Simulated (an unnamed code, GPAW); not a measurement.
## A script for BaCuSF (GLLB-SC)

These are simulated results from GPAW 26.7.0, not measurements. The cell began as a database structure and was relaxed with r2SCAN in plane waves (unnamed code). It may be hypothetical. All runs are without spin polarisation.

It is tetragonal, P4/nmm (No. 129); a = 4.092 Å, c = 9.070 Å in the conventional setting, 18.99 Å³ an atom. Around Ba lie 4 F at 2.61 Å and 4 S at 3.31 Å; around Cu lie 4 S at 2.42 Å; around S lie 4 Cu at 2.42 Å and 4 Ba at 3.31 Å; around F lie 4 Ba at 2.61 Å.

GLLB-SC is a model potential. Its fundamental gap is the Kohn-Sham gap plus a derivative discontinuity, which the script evaluates at the band edges among the listed k points. Its total energy isn't variational and serves nothing here.

The script, run.py:

```python
import json
from ase import Atoms
from gpaw import GPAW, PW, FermiDirac

atoms = Atoms(['Ba', 'Ba', 'Cu', 'Cu', 'S', 'S', 'F', 'F'],
              cell=[[4.09218916, 0.0, 0.0], [0.0, 4.09218916, 0.0], [0.0, 0.0, 9.0702733]],
              scaled_positions=[[0.0, 0.5, 0.820926174], [0.5, 0.0, 0.179073826], [0.5, 0.5, 0.5], [0.0, 0.0, 0.5], [0.0, 0.5, 0.356727132], [0.5, 0.0, 0.643272868], [0.5, 0.5, 0.0], [0.0, 0.0, 0.0]],
              pbc=True)
calc = GPAW(mode=PW(400), xc='GLLBSC', kpts={'size': (4, 4, 2), 'gamma': True},
            occupations=FermiDirac(0.02), maxiter=100, legacy_gpaw=True, txt='gpaw.txt')
atoms.calc = calc
res = {'energy': atoms.get_potential_energy(force_consistent=True)}
res['electrons'] = calc.get_number_of_electrons()
res['k'] = calc.get_ibz_k_points().tolist()
res['levels'] = [calc.get_eigenvalues(kpt=i).tolist() for i in range(len(res['k']))]
points = [[0.0, 0.0, 0.0], [0.0, 0.5, 0.0], [0.5, 0.5, 0.0], [0.0, 0.0, 0.5], [0.0, 0.5, 0.5], [0.5, 0.5, 0.5]]
bands = calc.fixed_density(kpts=points, symmetry='off', nbands=round(res['electrons']) // 2 + 6, convergence={'bands': -2}, txt='bands.txt')
res['points'] = [bands.get_eigenvalues(kpt=i).tolist() for i in range(len(points))]
homo, lumo = bands.get_homo_lumo()
potential = calc.hamiltonian.xc.response.calculate_discontinuity_potential(homo, lumo)
res['discontinuity'] = bands.hamiltonian.xc.response.calculate_discontinuity(potential)
json.dump(res, open('results.json', 'w'))
print('free energy (eV):', round(res['energy'], 5))
```

Command: `python run.py`.

The log gpaw.txt, trimmed of paths, versions and times, then the last line on the terminal. An iter line gives the energy in eV and the logarithms of the changes of orbitals (plane waves alone) and density (c: converged):

```
___ ___ ___ _ _ _
 |   |   |_  | | | |

 | | | | | . | | | |

 |__ |  _|___|_____|  26.7.0
 |___|_|

Input parameters:
  kpts: {gamma: True,
         size: (4, 4, 2)}
  maxiter: 100
  mode: {ecut: 400.0,
         name: pw}
  occupations: {fixmagmom: False,
                name: fermi-dirac,
                width: 0.02}
  xc: GLLBSC

System changes: positions, numbers, cell, pbc, initial_charges, initial_magmoms

Initialize ...

species:
  Ba:
    name:    Barium
    Z:       56.0
    valence: 10
    core:    46
    charge:  0.0  # [|e|]
    compensation charges:
      type: gauss
      rc: 0.37  # [Å]
      lmax: 2
    cutoffs:
      filter: 2.06  # [Å]
      core: 2.33  # [Å]
    projectors
    | kind |    occ | energy [eV] | rcut [Å] |

    |------|--------|-------------|----------|

    |   5s |  2.000 |     -33.195 |    1.164 |

    |   6s |  2.000 |      -4.543 |    1.164 |

    |   5p |  6.000 |     -18.426 |    1.164 |

    |    p |        |       0.000 |    1.164 |

    |    d |        |       0.000 |    1.164 |

    |    d |        |      27.211 |    1.164 |

    Using partial waves for Ba as LCAO basis

  Cu:
    name:    Copper
    Z:       29.0
    valence: 11
    core:    18
    charge:  0.0  # [|e|]
    compensation charges:
      type: gauss
      rc: 0.33  # [Å]
      lmax: 2
    cutoffs:
      filter: 2.06  # [Å]
      core: 2.38  # [Å]
    projectors
    | kind |    occ | energy [eV] | rcut [Å] |

    |------|--------|-------------|----------|

    |   4s |  1.000 |      -7.104 |    1.164 |

    |   4p |  0.000 |      -2.358 |    1.164 |

    |   3d | 10.000 |      -8.481 |    1.058 |

    |    s |        |      20.107 |    1.164 |

    |    p |        |      24.854 |    1.164 |

    |    d |        |      18.730 |    1.058 |

    Using partial waves for Cu as LCAO basis

  S:
    name:    Sulfur
    Z:       16.0
    valence: 6
    core:    10
    charge:  0.0  # [|e|]
    compensation charges:
      type: gauss
      rc: 0.24  # [Å]
      lmax: 2
    cutoffs:
      filter: 1.77  # [Å]
      core: 1.66  # [Å]
    projectors
    | kind |    occ | energy [eV] | rcut [Å] |

    |------|--------|-------------|----------|

    |   3s |  2.000 |     -20.260 |    0.974 |

    |   3p |  4.000 |     -10.120 |    0.979 |

    |    s |        |       6.952 |    0.974 |

    |    p |        |      17.091 |    0.979 |

    |    d |        |       0.000 |    0.900 |

    Using partial waves for S as LCAO basis

  F:
    name:    Fluorine
    Z:       9.0
    valence: 7
    core:    2
    charge:  0.0  # [|e|]
    compensation charges:
      type: gauss
      rc: 0.20  # [Å]
      lmax: 2
    cutoffs:
      filter: 1.14  # [Å]
      core: 0.74  # [Å]
    projectors
    | kind |    occ | energy [eV] | rcut [Å] |

    |------|--------|-------------|----------|

    |   2s |  2.000 |     -36.122 |    0.635 |

    |   2p |  5.000 |     -16.598 |    0.635 |

    |    s |        |      -8.911 |    0.635 |

    |    p |        |      10.613 |    0.635 |

    |    d |        |       0.000 |    0.635 |

    Using partial waves for F as LCAO basis

Reference energy: -559439.677358  # eV

Spin-paired calculation

Convergence criteria:
[... 19 lines left out ...]
       k-points in crystal coordinates                weights
   0:     0.00000000    0.00000000    0.00000000          1/32
   1:     0.00000000    0.00000000    0.50000000          1/32
   2:     0.25000000    0.00000000    0.00000000          4/32
   3:     0.25000000    0.00000000    0.50000000          4/32
   4:     0.25000000    0.25000000    0.00000000          4/32
   5:     0.25000000    0.25000000    0.50000000          4/32
   6:     0.50000000    0.00000000    0.00000000          2/32
   7:     0.50000000    0.00000000    0.50000000          2/32
   8:     0.50000000    0.25000000    0.00000000          4/32
   9:     0.50000000    0.25000000    0.50000000          4/32
          ...
  11:     0.50000000    0.50000000    0.50000000          1/32

Wave functions: Plane wave expansion
  Cutoff energy: 400.000 eV
  Number of coefficients (min, max): 2736, 2785
  Pulay-stress correction: 0.000000 eV/Ang^3 (de/decut=0.000000)
  Using FFTW library
  ScaLapack parameters: grid=1x1, blocksize=None
  Wavefunction extrapolation:
    Improved wavefunction reuse through dual PAW basis

Occupation numbers: Fermi-Dirac:
  width: 0.0200  # eV

Eigensolver
   Davidson(niter=2)

Densities:
  Coarse grid: 20*20*42 grid
  Fine grid: 40*40*84 grid
  Total Charge: 0.000000

Density mixing:
  Method: separate
  Backend: msr1
  Linear mixing parameter: 0.05
  old densities: 10
  Width of damping distribution: 1.1
  Damping of long wavelength oscillations: 20

Hamiltonian:
  XC and Coulomb potentials evaluated on a 40*40*84 grid
  Using the GLLBSC Exchange-Correlation functional
  External potential:
    NoExternalPotential

XC parameters: GLLBSC functional being used consists of
  -----------------------------------------------------------------------
  | Weight | Module     | Description                                   |

  -----------------------------------------------------------------------
  |  1.000 | SCREENING  | GGA_X_PBE_SOL with 2 nearest neighbor stencil |

  |  1.000 | RESPONSE   | eps=0.0500 eV                                 |

  |  1.000 | XC         | GGA_C_PBE_SOL with 2 nearest neighbor stencil |

  -----------------------------------------------------------------------

Total number of cores used: 1

Number of atoms: 8
Number of atomic orbitals: 44
Number of bands in calculation: 44
Number of valence electrons: 68
Bands to converge: occupied

... initialized

Initializing position-dependent things.

Density initialized from atomic densities
Creating initial wave functions:
  44 bands from LCAO basis set

    .---------.
   /|         |

  / |         |

 * Ba         |

 |  |         |

 |  |         |

 |  |         |

 |  | S Cu    |

 Cu |         |

 | S|         |

 |  |         |

 |  .---------.
 | /  BaF    /
 |/         /
 F---------*
Positions:
   0 Ba     0.000000    2.046095    7.446025    ( 0.0000,  0.0000,  0.0000)
   1 Ba     2.046095    0.000000    1.624249    ( 0.0000,  0.0000,  0.0000)
   2 Cu     2.046095    2.046095    4.535137    ( 0.0000,  0.0000,  0.0000)
   3 Cu     0.000000    0.000000    4.535137    ( 0.0000,  0.0000,  0.0000)
   4 S      0.000000    2.046095    3.235613    ( 0.0000,  0.0000,  0.0000)
   5 S      2.046095    0.000000    5.834661    ( 0.0000,  0.0000,  0.0000)
   6 F      2.046095    2.046095    0.000000    ( 0.0000,  0.0000,  0.0000)
   7 F      0.000000    0.000000    0.000000    ( 0.0000,  0.0000,  0.0000)

Unit cell:
           periodic     x           y           z      points  spacing
  1. axis:    yes    4.092189    0.000000    0.000000    20     0.2046
  2. axis:    yes    0.000000    4.092189    0.000000    20     0.2046
  3. axis:    yes    0.000000    0.000000    9.070273    42     0.2160

  Lengths:   4.092189   4.092189   9.070273
  Angles:   90.000000  90.000000  90.000000

Effective grid spacing dv^(1/3) = 0.2083

iter:   1   -47.268671
iter:   2   -40.998053   -0.78  -1.20
iter:   3   -40.555425   -1.72  -1.35
iter:   4   -37.713985   -1.35  -1.41
iter:   5   -38.394547   -2.53  -1.60
iter:   6   -38.544346   -2.07  -1.70
iter:   7   -38.244178   -2.76  -2.19
iter:   8   -38.221592   -3.26  -2.17
iter:   9   -38.288550   -4.38  -2.39
iter:  10   -38.412043   -3.71  -2.64
iter:  11   -38.350553   -4.36  -2.85
iter:  12   -38.350790   -4.94  -3.41
iter:  13   -38.349070c  -6.06  -3.90
iter:  14   -38.352809c  -6.68  -3.96
iter:  15   -38.352884c  -7.62c -4.68c

Converged after 15 iterations.

Energy contributions relative to reference atoms: (reference = -559439.677358)

Kinetic:        +73.100491
Potential:      -62.536177
External:        +0.000000
XC:             -49.566048
Entropy (-ST):   -0.000000
Local:           +0.648850
SIC:             +0.000000
--------------------------
Free energy:    -38.352884
Extrapolated:   -38.352884

GLLBSC response reference energy: 6.03289 eV (from HOMO)

Showing only first 2 kpts
 Kpt  Band  Eigenvalues  Occupancy
  0    32      6.03243    2.00000
  0    33      6.03243    2.00000
  0    34      8.30668    0.00000
  0    35      8.76059    0.00000

  1    32      6.02824    2.00000
  1    33      6.02824    2.00000
  1    34      8.52150    0.00000
  1    35      8.92426    0.00000

Fermi level: 7.19735

Gap: 2.274 eV
Transition (v -> c):
  (s=0, k=0, n=33, [0.00, 0.00, 0.00]) -> (s=0, k=0, n=34, [0.00, 0.00, 0.00])
No difference between direct/indirect transitions

free energy (eV): -38.35288
```

The gap in the log is over the mesh alone; results.json adds the listed points. GLLB-SC gives a gap of 3.20 eV (2.274 eV Kohn-Sham over the listed points plus 0.925 eV discontinuity). On the same cell, plane-wave PBE (unnamed code, 6×6×4 k points and the special points) gives a gap of 1.59 eV and r2SCAN a gap of 1.86 eV; on shared hosts these took about 22 and 45 core-seconds on the 8-atom cell. Spin-orbit coupling, left out in all these runs, can cut or reorder the gap by tenths of an eV, up to about 1 eV with Pb or Bi.

Spin-orbit coupling is left out.
